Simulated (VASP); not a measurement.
# SrAlSi (P-6m2) in VASP: notebook

One crystal, SrAlSi, is run at these levels: PBEsol; tasks: relaxation of cell and atoms, vibrations by finite differences.

All numbers are computed with VASP 6.6.1; they aren't measurements. Logs are shortened: lines on timing, memory, paths and dates and some standing lists are left out, and cuts for length are marked.

## (1) The crystal as given

Symmetry: P-6m2, No. 187, hexagonal system. The conventional cell has a = 4.250 Å, b = 4.250 Å, c = 4.779 Å, α = 90.00°, β = 90.00°, γ = 120.00°. Around Sr (site symmetry -6m2) lie 6 Al at 3.43 Å and 6 Si at 3.43 Å. Al (site symmetry -6m2) is surrounded by 3 Si at 2.45 Å. Si (site symmetry -6m2) has 3 Al at 2.45 Å as nearest neighbours.

Measurements of this composition are mostly on another form, of space group No. 191.

## (2) Relaxation of cell and atoms, PBEsol

INCAR

```
SYSTEM = SrAlSi
PREC     = Accurate       ! precision mode
ENCUT    = 520            ! plane-wave cutoff, eV
EDIFF    = 1E-7           ! SCF threshold, eV
ISMEAR   = 0              ! smearing method
SIGMA    = 0.02           ! smearing width, eV
LREAL    = .FALSE.        ! projectors in reciprocal space
LASPH    = .TRUE.         ! aspherical terms in the spheres
NELM     = 60             ! most SCF steps
ALGO     = Fast           ! electronic algorithm
ISIF     = 3              ! what is computed and relaxed
LWAVE    = .FALSE.        ! write WAVECAR
LCHARG   = .FALSE.        ! write CHGCAR
GGA      = PS             ! functional
IBRION   = 2              ! ionic algorithm
NSW      = 80             ! ionic steps
EDIFFG   = -0.15          ! ionic threshold
KPAR     = 4
```

KPOINTS

```
regular mesh
0
G
  9 9 6
  0 0 0
```

POSCAR

```
SrAlSi
1.0
    4.2497802200      0.0000000000      0.0000000000
   -2.1248901100      3.6804176300      0.0000000000
    0.0000000000      0.0000000000      4.7794960900
Sr Al Si
1 1 1
Direct
    0.0000000000      0.0000000000      0.0000000000
    0.6666666700      0.3333333300      0.5000000000
    0.3333333300      0.6666666700      0.5000000000
```

Potentials or basis: VASP PAW PBE potentials, release 64 (Sr_sv, Al, Si).

Run with:

```
$ cat potpaw_PBE.64/Sr_sv/POTCAR potpaw_PBE.64/Al/POTCAR potpaw_PBE.64/Si/POTCAR > POTCAR
$ mpirun -np 4 vasp_std > vasp.out
```

OUTCAR:

```text
SYSTEM = SrAlSi
   PREC = Accurate
   ENCUT = 520
   EDIFF = 1E-7
   ISMEAR = 0
   LREAL = .FALSE.
   LASPH = .TRUE.
   NELM = 60
   ISIF = 3
   GGA = PS
   IBRION = 2
   NSW = 80
   EDIFFG = -0.15

 ion  position               nearest neighbor table
   1  0.000  0.000  0.000-   2 3.43   3 3.43   2 3.43   3 3.43   3 3.43   3 3.43   2 3.43   2 3.43
                             2 3.43   2 3.43   3 3.43   3 3.43
   2  0.667  0.333  0.500-   3 2.45   3 2.45   3 2.45   1 3.43   1 3.43   1 3.43   1 3.43   1 3.43
                             1 3.43
   3  0.333  0.667  0.500-   2 2.45   2 2.45   2 2.45   1 3.43   1 3.43   1 3.43   1 3.43   1 3.43
                             1 3.43

  LATTYP: Found a hexagonal cell.
 ALAT       =     4.2497802200
 C/A-ratio  =     1.1246454740

  Lattice vectors:

 A1 = (   4.2497802200,   0.0000000000,   0.0000000000)
 A2 = (  -2.1248901100,   3.6804176300,   0.0000000000)
 A3 = (   0.0000000000,   0.0000000000,   4.7794960900)

Analysis of symmetry for initial positions (statically):
=====================================================================
 Subroutine PRICEL returns:
 Original cell was already a primitive cell.

 Routine SETGRP: Setting up the symmetry group for a
 hexagonal supercell.

 Subroutine GETGRP returns: Found 12 space group operations
 (whereof 12 operations were pure point group operations)
 out of a pool of 24 trial point group operations.

The static configuration has the point symmetry D_3h.

Analysis of symmetry for dynamics (positions and initial velocities):
=====================================================================
 Subroutine PRICEL returns:
 Original cell was already a primitive cell.

 Routine SETGRP: Setting up the symmetry group for a
 hexagonal supercell.

 Subroutine GETGRP returns: Found 12 space group operations
 (whereof 12 operations were pure point group operations)
 out of a pool of 24 trial point group operations.

The dynamic configuration has the point symmetry D_3h.

 Subroutine INISYM returns: Found 12 space group operations
 (whereof 12 operations are pure point group operations),
 and found     1 'primitive' translations

----------------------------------------------------------------------------------------

                                     Primitive cell

  volume of cell :      74.7559

  direct lattice vectors                    reciprocal lattice vectors
     4.249780220  0.000000000  0.000000000     0.235306286  0.135854148  0.000000000
    -2.124890110  3.680417630  0.000000000     0.000000000  0.271708295  0.000000000
     0.000000000  0.000000000  4.779496090     0.000000000  0.000000000  0.209227078

  length of vectors
     4.249780220  4.249780219  4.779496090     0.271708295  0.271708295  0.209227078

  position of ions in fractional coordinates (direct lattice)
     0.000000000  0.000000000  0.000000000
     0.666666670  0.333333330  0.500000000
     0.333333330  0.666666670  0.500000000

  ion indices of the primitive-cell ions
   primitive index   ion index
                 1           1
                 2           2
                 3           3

----------------------------------------------------------------------------------------

 KPOINTS: regular mesh

Automatic generation of k-mesh.
 Grid dimensions read from file:
 generate k-points for:    9    9    6

 Generating k-lattice:

  Cartesian coordinates                     Fractional coordinates (reciprocal lattice)
     0.026145143  0.015094905  0.000000000     0.111111111  0.000000000  0.000000000
     0.000000000  0.030189811  0.000000000     0.000000000  0.111111111  0.000000000
     0.000000000  0.000000000  0.034871180     0.000000000  0.000000000  0.166666667

  Length of vectors
     0.030189811  0.030189811  0.034871180

  Shift w.r.t. Gamma in fractional coordinates (k-lattice)
     0.000000000  0.000000000  0.000000000

 Subroutine IBZKPT returns following result:
 ===========================================

 Found     48 irreducible k-points:

 Following reciprocal coordinates:
            Coordinates               Weight
  0.000000  0.000000  0.000000      1.000000
  0.111111  0.000000  0.000000      6.000000
  0.222222 -0.000000  0.000000      6.000000
  0.333333  0.000000  0.000000      6.000000
  0.444444 -0.000000  0.000000      6.000000
  0.111111  0.111111  0.000000      6.000000
[... 16 lines left out ...]
  0.333333  0.222222  0.166667     24.000000
  0.333333  0.333333  0.166667      4.000000
 [... further k-points ...]
   k-points           NKPTS =     48   k-points in BZ     NKDIM =     48   number of bands    NBANDS=     12
   number of dos      NEDOS =    301   number of ions     NIONS =      3
   total plane-waves  NPLWV =  36864
   dimension x,y,z NGX =    32 NGY =   32 NGZ =   36
   dimension x,y,z NGXF=    64 NGYF=   64 NGZF=   72
   ions per type =               1   1   1
   NGX,Y,Z   is equivalent  to a cutoff of  12.52, 12.52, 12.52 a.u.
   NGXF,Y,Z  is equivalent  to a cutoff of  25.04, 25.04, 25.04 a.u.
 SYSTEM =  SrAlSi
   PREC   = accura    normal or accurate (medium, high low for compatibility)
   ISTART =      0    job   : 0-new  1-cont  2-samecut
   ICHARG =      2    charge: 1-file 2-atom 10-const
   ISPIN  =      1    spin polarized calculation?
   LNONCOLLINEAR =      F non collinear calculations
   LSORBIT =      F    spin-orbit coupling
   LASPH  =      T    aspherical Exc in radial PAW
   ENCUT  =  520.0 eV  38.22 Ry    6.18 a.u.   7.90  7.90  8.89*2*pi/ulx,y,z
   NELM   =     60;   NELMIN=  2; NELMDL= -5     # of ELM steps
   EDIFF  = 0.1E-06   stopping-criterion for ELM
   LREAL  =      F    real-space projection
   EDIFFG = -.1E+00   stopping-criterion for IOM
   NSW    =     80    number of steps for IOM
   IBRION =      2    ionic relax: 0-MD 1-quasi-New 2-CG
   NFREE  =      1    steps in history (QN), initial steepest desc. (CG)
   ISIF   =      3    stress and relaxation
   ISYM   =      2    0-nonsym 1-usesym 2-fastsym
   POTIM  = 0.5000    time-step for ionic-motion
   TEBEG  =    0.0;   TEEND  =   0.0 temperature during run
   PSTRESS=    0.0 pullay stress
   NELECT =      17.0000    total number of electrons
   NUPDOWN=      -1.0000    fix difference up-down
   EMIN   =  10.00;   EMAX   =-10.00  energy-range for DOS
   EFERMI =   0.00;   METHOD = LEGACY
   ISMEAR =     0;   SIGMA  =   0.02  broadening in eV -4-tet -1-fermi 0-gaus
   EFERMI_NEDOS =   21; number of points for ismear=-14 and -15
   IALGO  =     68    algorithm
   IMIX   =      4    mixing-type and parameters
     AMIX     =   0.40;   BMIX     =  1.00
     AMIX_MAG =   1.60;   BMIX_MAG =  1.00
  volume/ion in A,a.u.               =      24.92       168.16
  Fermi-wavevector in a.u.,A,eV,Ry     =   0.999254  1.888316 13.585535  0.998509
  Thomas-Fermi vector in A             =   2.131532
   LORBIT       =      0    0 simple, 1 ext, 2 COOP (PROOUT), +10 PAW based schemes
   GGA     = PS    functional components
   LHFCALC =     F    Hartree Fock is set to
   AEXX    =    0.0000 exact exchange contribution
   IVDW    =     0    specifies the selected vdW correction
   LEPSILON=     F    determine dielectric tensor
   LRPA    =     F    only Hartree local field effects (RPA)
 conjugate gradient relaxation of ions
 non-spin polarized calculation
 RMM-DIIS sequential band-by-band and
 Gauss-broadening in eV      SIGMA  =   0.02
  energy-cutoff  :      520.00
  volume of cell :       74.76
 maximum number of plane-waves:      2046
 NGX is ok and might be reduce to    32
   NGX = 15   NGY = 15   NGZ = 17

--------------------------------------- Ionic step        1  -------------------------------------------

 number of electron      17.0000000 magnetization

 Free energy of the ion-electron system (eV)
  ---------------------------------------------------
  ext. energy  EPLUGINS =         0.00000000
  ---------------------------------------------------
  free energy    TOTEN  =       -12.91552493 eV

  energy without entropy =      -12.91530621  energy(sigma->0) =      -12.91541557

------------------------ aborting loop because EDIFF is reached ----------------------------------------

  FORCE on cell =-STRESS in cart. coord.  units (eV):
  Direction    XX          YY          ZZ          XY          YZ          ZX
  --------------------------------------------------------------------------------------
  -------------------------------------------------------------------------------------
  Total       -0.4529750     -0.4529750     -0.8087048      0.0000000      0.0000000      0.0000000
  in kB       -9.7082103     -9.7082103    -17.3322488      0.0000000      0.0000000      0.0000000
  external PRESSURE =     -12.2495565 kB  Pullay stress =       0.0000000 kB

 VOLUME and BASIS-vectors are now :
 -----------------------------------------------------------------------------
  energy-cutoff  :      520.00
  volume of cell :       74.76
      direct lattice vectors                 reciprocal lattice vectors
     4.249780220  0.000000000  0.000000000     0.235306286  0.135854148  0.000000000
    -2.124890110  3.680417630  0.000000000     0.000000000  0.271708295  0.000000000
     0.000000000  0.000000000  4.779496090     0.000000000  0.000000000  0.209227078

 POSITION                                       TOTAL-FORCE (eV/Angst)
 -----------------------------------------------------------------------------------
      0.00000      0.00000      0.00000        -0.000000      0.000000      0.000000
      2.12489      1.22681      2.38975        -0.000000      0.000000      0.000000
     -0.00000      2.45361      2.38975         0.000000      0.000000      0.000000
 -----------------------------------------------------------------------------------
    total drift:                                0.000002     -0.000001      0.000000

  FREE ENERGIE OF THE ION-ELECTRON SYSTEM (eV)
  ---------------------------------------------------
  free  energy   TOTEN  =       -12.9155249291 eV

  energy  without entropy=      -12.9153062133  energy(sigma->0) =      -12.91541557

--------------------------------------- Ionic step        2  -------------------------------------------

 number of electron      17.0000000 magnetization

 Free energy of the ion-electron system (eV)
  ---------------------------------------------------
  ext. energy  EPLUGINS =         0.00000000
  ---------------------------------------------------
  free energy    TOTEN  =       -12.92371011 eV

  energy without entropy =      -12.92349487  energy(sigma->0) =      -12.92360249

 E-fermi :   4.7229     XC(G=0):  -9.3952

 val. band max:        4.6772140728   @ k =   0.2222  -0.0000   0.0000
 cond. band min:       4.7424950760   @ k =   0.3333   0.1111   0.1667
 fundamental gap:      0.0652810032
 Fermi energy:         4.7229489765

 k-point     1 :       0.0000    0.0000    0.0000
  band No.  band energies     occupation
      1     -30.4830      2.00000
      2     -12.6265      2.00000
      3     -12.4578      2.00000
      4     -12.4578      2.00000
      5      -5.1006      2.00000
      6       2.9894      2.00000
      7       3.3568      2.00000
      8       3.3568      2.00000
      9       4.2883      2.00000
     10       5.6894      0.00000
     11       7.1496      0.00000
     12       7.1496      0.00000
[... 331 lines left out ...]
 k-point    24 :       0.3333    0.3333    0.1667
  band No.  band energies     occupation
      1     -30.4682      2.00000
      2     -12.6098      2.00000
      3     -12.6079      2.00000
      4     -12.5976      2.00000
      5      -2.9350      2.00000
      6      -1.0751      2.00000
      7       0.5735      2.00000
      8       3.4710      2.00000
      9       4.3328      2.00000
     10       7.4187      0.00000
     11       7.8270      0.00000
     12       8.1870      0.00000

 [... further k-points ...]
[... 5 lines left out ...]
  --------------------------------------------------------------------------------------
  -------------------------------------------------------------------------------------
  Total        0.2808893      0.2808893     -0.2332425      0.0000000     -0.0000000      0.0000000
  in kB        6.1892098      6.1892098     -5.1393427      0.0000000     -0.0000000      0.0000000
  external PRESSURE =       2.4130257 kB  Pullay stress =       0.0000000 kB

 VOLUME and BASIS-vectors are now :
 -----------------------------------------------------------------------------
  energy-cutoff  :      520.00
  volume of cell :       72.71
      direct lattice vectors                 reciprocal lattice vectors
     4.218823803  0.000000000  0.000000000     0.237032890  0.136851003  0.000000000
    -2.109411902  3.653608587  0.000000000     0.000000000  0.273702006  0.000000000
     0.000000000  0.000000000  4.717340232    -0.000000000 -0.000000000  0.211983862

 POSITION                                       TOTAL-FORCE (eV/Angst)
 -----------------------------------------------------------------------------------
      4.21882      0.00000      0.00000        -0.000000     -0.000000     -0.000000
      2.10941      1.21787      2.35867         0.000000     -0.000000      0.000000
     -0.00000      2.43574      2.35867        -0.000000      0.000000      0.000000
 -----------------------------------------------------------------------------------
    total drift:                                0.000002     -0.000001     -0.000000

  FREE ENERGIE OF THE ION-ELECTRON SYSTEM (eV)
  ---------------------------------------------------
  free  energy   TOTEN  =       -12.9237101150 eV

  energy  without entropy=      -12.9234948662  energy(sigma->0) =      -12.92360249

 reached required accuracy - stopping structural energy minimisation
```

Wall time 53 s (4 MPI ranks of Intel Xeon Platinum 8488C (Sapphire Rapids), shared host); peak memory 0.22 GiB.

Results:

| Item | Value |
| --- | --- |
| Free energy | -12.9237 eV |
| Relaxed volume | 24.24 Å³/atom |
| Relaxed cell | a = 4.219 Å, b = 4.219 Å, c = 4.717 Å, α = 90.00°, β = 90.00°, γ = 120.00° |
| Space group after relaxing (to 0.05 Å) | P-6m2 (No. 187) |
| Energy gained by relaxing | 2.7 meV/atom |
| Ionic steps | 2 |
| Pressure after relaxing | 0.2 GPa |
| Band gap on the k mesh | none (metal or under the smearing width) |

Step by step:
```tsv
step	energy change (eV)	largest force (eV/Å)	pressure (GPa)	volume (Å³)
1	0.0000	0.0000	-1.22	74.76
2	-0.0082	0.0000	0.24	72.71
```

Final structure:
```
CELL_PARAMETERS angstrom
4.21882 0.00000 0.00000
-2.10941 3.65361 0.00000
0.00000 0.00000 4.71734
ATOMIC_POSITIONS crystal
Sr 0.00000 0.00000 0.00000
Al 0.66667 0.33333 0.50000
Si 0.33333 0.66667 0.50000
```

Levels at points of the mesh, in eV from the Fermi level:
```csv
k point,band 7,band 8,band 9,band 10,band 11,band 12
"(0.00, 0.00, 0.00)",-1.37,-1.37,-0.43,0.97,2.43,2.43
"(0.00, 0.00, 0.50)",-1.00,-1.00,1.21,1.21,1.59,2.51
```

Caveat: the PAW data sets were made with another functional, which shifts forces and pressure a little; the relaxation stopped at a loose force limit of 0.15 eV/Å, so its end isn't a converged minimum.

## (3) Relaxation of cell and atoms, PBEsol

This run uses another cell than the first one, of 24.24 Å³/atom, 0.973 times its volume.

INCAR is that of step 2.

KPOINTS is that of step 2.

POSCAR

```
SrAlSi                                  
1.0
    4.2188238032      0.0000000000      0.0000000000
   -2.1094119016      3.6536085867      0.0000000000
    0.0000000000      0.0000000000      4.7173402320
  Sr              Al              Si            
     1     1     1
Direct
     1.0000000000000000    0.0000000000000000    0.0000000000000000
     0.6666666699999979    0.3333333300000021    0.5000000000000000
     0.3333333300000021    0.6666666699999979    0.5000000000000000
```

Potentials or basis: VASP PAW PBE potentials, release 64 (Sr_sv, Al, Si).

Run with:

```
$ cat potpaw_PBE.64/Sr_sv/POTCAR potpaw_PBE.64/Al/POTCAR potpaw_PBE.64/Si/POTCAR > POTCAR
$ mpirun -np 4 vasp_std > vasp.out
```

Run time: 24 s. Hardware: 4 MPI ranks of Intel Xeon Platinum 8488C (Sapphire Rapids), shared host; peak memory 0.21 GiB.

Results (log left out):

```yaml
Free_energy: -12.9236 eV
Pressure_after_relaxing: 0.2 GPa
Band_gap_on_the_k_mesh: none (metal or under the smearing width)
```

Stress tensor (GPa, compression positive):
```
 0.62  0.00  0.00
 0.00  0.62  0.00
 0.00  0.00 -0.52
```

Final structure:
```cif
data_structure
_symmetry_space_group_name_H-M 'P 1'
_symmetry_Int_Tables_number 1
_cell_length_a 4.2188
_cell_length_b 4.2188
_cell_length_c 4.7173
_cell_angle_alpha 90.000
_cell_angle_beta 90.000
_cell_angle_gamma 120.000
_cell_volume 72.71
loop_
_atom_site_label
_atom_site_type_symbol
_atom_site_fract_x
_atom_site_fract_y
_atom_site_fract_z
_atom_site_occupancy
Sr1 Sr 0.00000 0.00000 0.00000 1
Al1 Al 0.66667 0.33333 0.50000 1
Si1 Si 0.33333 0.66667 0.50000 1
```

Levels at points of the mesh, in eV from the Fermi level:
```
           k point  band 5  band 6  band 7  band 8  band 9  band 10  band 11  band 12
(0.00, 0.00, 0.00)   -9.82   -1.73   -1.37   -1.37   -0.43     0.97     2.43     2.43
(0.00, 0.00, 0.50)   -9.20   -4.27   -1.00   -1.00    1.21     1.21     1.59     2.51
```

Caveat: the relaxation stopped at its first step, so nothing moved; the PAW data sets were made with another functional, which shifts forces and pressure a little; the relaxation stopped at a loose force limit of 0.15 eV/Å, so its end isn't a converged minimum.

## (4) Vibrations by finite differences, PBEsol

This run uses another cell than the first one, of 24.24 Å³/atom, 0.973 times its volume.

INCAR

```
SYSTEM = SrAlSi
PREC = Accurate
ENCUT = 520
EDIFF = 1E-8
ISMEAR = 0
SIGMA = 0.02
LREAL = .FALSE.
LASPH = .TRUE.
NELM = 60
ALGO = Fast
ISIF = 3
LWAVE = .FALSE.
LCHARG = .FALSE.
GGA = PS
NBANDS = 16
IBRION = 6
NFREE = 2
POTIM = 0.015
NSW = 1
KPAR = 4
```

KPOINTS

```
Automatic mesh
0
G
  9 9 6
  0 0 0
```

POSCAR, as its differences from that of step 3:

```diff
@@ -8,3 +8,3 @@
 Direct
-     1.0000000000000000    0.0000000000000000    0.0000000000000000
+     0.0000000000000000    0.0000000000000000    0.0000000000000000
      0.6666666699999979    0.3333333300000021    0.5000000000000000
```

Run with:

```
$ cat potpaw_PBE.64/Sr_sv/POTCAR potpaw_PBE.64/Al/POTCAR potpaw_PBE.64/Si/POTCAR > POTCAR
$ mpirun -np 4 vasp_std > vasp.out
```

It took 21 min on 4 MPI ranks of Intel Xeon Platinum 8488C (Sapphire Rapids), shared host; peak memory 0.49 GiB.

Results (log left out):

```
Voigt bulk modulus            : 62 GPa
Highest phonon frequency at Γ : 450 cm⁻¹
```

Phonon frequencies in cm⁻¹ (negative: imaginary):
```csv
q point,frequencies
"(0.000, 0.000, 0.000)",-6 -6 0 95 156 156 184 450 450
```

Elastic tensor in Voigt notation (GPa, in the Cartesian axes of the cell as first typed):
```
151  52  18   0   0   0
 52 151  18   0   0   0
 18  18  78   0   0   0
  0   0   0  39   0   0
  0   0   0   0  39   0
  0   0   0   0   0  49
```

Clamped-ion elastic tensor (GPa):
```
165  39  18   0   0   0
 39 165  18   0   0   0
 18  18  78   0   0   0
  0   0   0  39   0   0
  0   0   0   0  39   0
  0   0   0   0   0  63
```

On the elastic constants: the pressures along x, y and z are 0.62, 0.62 and −0.52 GPa, from the first "in kB" line of OUTCAR. That line isn't among those quoted here. With IBRION = 6, VASP's tables follow a convention in which the nine constants of the upper-left block (C11, C12, …, C33) lack the cell's pressure, while stability, moduli and sound speeds follow from the slopes of stress against strain, which include it. So each of those nine had the mean of the pressures along its two axes added, and the others, such as C44, are unchanged. For a stress that isn't hydrostatic this is approximate, and the constants may still be off by about 1.1 GPa. That makes C11 151 GPa in place of 150.

Caveat: elastic constants of metals need much finer meshes, so these are rough; the PAW data sets were made with another functional, which shifts forces and pressure a little.
